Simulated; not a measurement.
## Band structure of NiCl₂

```yaml
crystal:
  lattice:
    - [1.73572, 1.00212, 5.95762]
    - [-1.73572, 1.00212, 5.95762]
    - [0.00000, -2.00424, 5.95762]
  atoms:
    - { symbol: Ni, position: [0.00000, 0.00000, 0.00000] }
    - { symbol: Cl, position: [0.25987, 0.25987, 0.25987] }
    - { symbol: Cl, position: [0.74013, 0.74013, 0.74013] }
```

Atoms are numbered in the order listed.

The cell is the one relaxed in the Materials Project (mp-27396), not relaxed further here; entries there can be hypothetical.

Semilocal functionals without U often leave such compounds metallic or with too small a gap, and the real magnetic order may differ.

Other magnetic orders may lie lower; this is the state that the run reached.

Method: DFT, r2SCAN, all-electron LAPW, scalar-relativistic.

Numerical set-up: a Γ-centred 14×14×14 k mesh, Fermi–Dirac smearing of 0.03 eV, basis error target 1 meV/atom, spin-polarised from start moments Ni1 1.5 μB, ending with a cell moment of 2.00 μB.

Points in fractions of the reciprocal vectors of this cell: Γ (0, 0, 0), T (0.5, 0.5, 0.5), H2 (0.814, 0.186, 0.5), H0 (0.5, -0.186, 0.186), L (0.5, 0, 0), S0 (0.343, -0.343, 0), S2 (0.657, 0, 0.343), F (0.5, 0, 0.5). The path joins them by straight lines in the order Γ–T–H2–H0–L–Γ–S0–S2–F; legs that retrace an earlier one aren't tabulated. Energies are in eV from the top of the valence band.

(1) List the spin-down levels at H2 between -5 and 5 eV.

(2) List the spin-down levels at L between -5 and 5 eV.

(3) List the spin-down levels at S0 between -5 and 5 eV.

(4) What is the band gap?

## Answers

(1) -4.59, -4.15, -3.90, -2.95, -2.22, -2.16, -1.03, -0.74, -0.70, 2.61 (×2).

(2) -4.10, -2.70, -2.48, -2.37, -2.31, -0.94, -0.84, -0.80, 2.70, 2.73.

(3) -4.57, -4.07, -4.02, -2.96, -2.21, -2.19, -1.03, -0.72, -0.71, 2.59, 2.62.

(4) 2.36 eV.

Timing: the run behind this (3 atoms in its input) took 2.6 min (wall time) on one thread of AMD EPYC 9R45 (Zen 5), with a peak memory of 1.9 GiB. Launch command: `dft run input.yaml --threads 1 --pin off --max-ram 6144MiB --backend cpu --events-out ev --progress --plain --runs-dir out`. The host was shared with other jobs. The program was a development build.
